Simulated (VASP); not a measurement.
Crystal: NbIr.

```
Ir Nb
1.0
     2.85035    0.00000    0.00000
     0.00000    2.85035    0.00000
     0.00000    0.00000    3.86100
Ir Nb
1 1
Direct
  0.00000 0.00000 0.00000
  0.50000 0.50000 0.50000
```

- Program: VASP 6.6.1
- Task: relaxation of cell and atoms
- Functional: PBE
- Potentials or basis: VASP PAW PBE potentials, release 64 (Ir, Nb_sv)
- Cutoff: 600 eV
- k mesh: 7 × 7 × 5
- Occupations: fermi-dirac, width 0.05 eV
- Spin: spin-orbit coupling, no magnetisation

At the start: pressure 6.5 GPa; volume 15.68 Å³/atom.

Q: How do energy, volume and symmetry change on relaxing?

A: Over 12 steps the energy falls by 8.6 meV/atom and the volume is 16.08 Å³/atom (+2.5 %); space group P4/mmm (No. 123, to 0.05 Å).

Step by step:
```csv
step,energy change (eV),largest force (eV/Å),pressure (GPa),volume (Å³)
1,0.0000,0.0000,6.54,31.37
2,0.0915,0.0000,-14.68,34.37
3,-0.0158,0.0000,-0.26,32.17
4,-0.0158,0.0000,-0.13,32.15
5,-0.0158,0.0000,-0.01,32.13
6,-0.0169,0.0000,0.10,32.14
7,-0.0171,0.0000,0.20,32.14
8,-0.0171,0.0000,0.18,32.14
9,-0.0171,0.0000,0.17,32.14
10,-0.0171,0.0000,0.18,32.14
11,-0.0170,0.0000,-0.45,32.22
12,-0.0171,0.0000,0.01,32.16
```

Final structure:
```xyz
2
Lattice="2.8872 0.0000 0.0000 0.0000 2.8872 0.0000 0.0000 0.0000 3.8576" Properties=species:S:1:pos:R:3 pbc="T T T"
Ir    0.0000    0.0000    0.0000
Nb    1.4436    1.4436    1.9288
```

The PBE cell relaxation with spin-orbit coupling behind this (2 atoms in its input) took 4.5 min of wall time on one MPI rank of AMD EPYC 9R45 (Zen 5). Command: `mpirun -np 1 vasp_ncl > vasp.out`. The host was shared, so the time is rough.
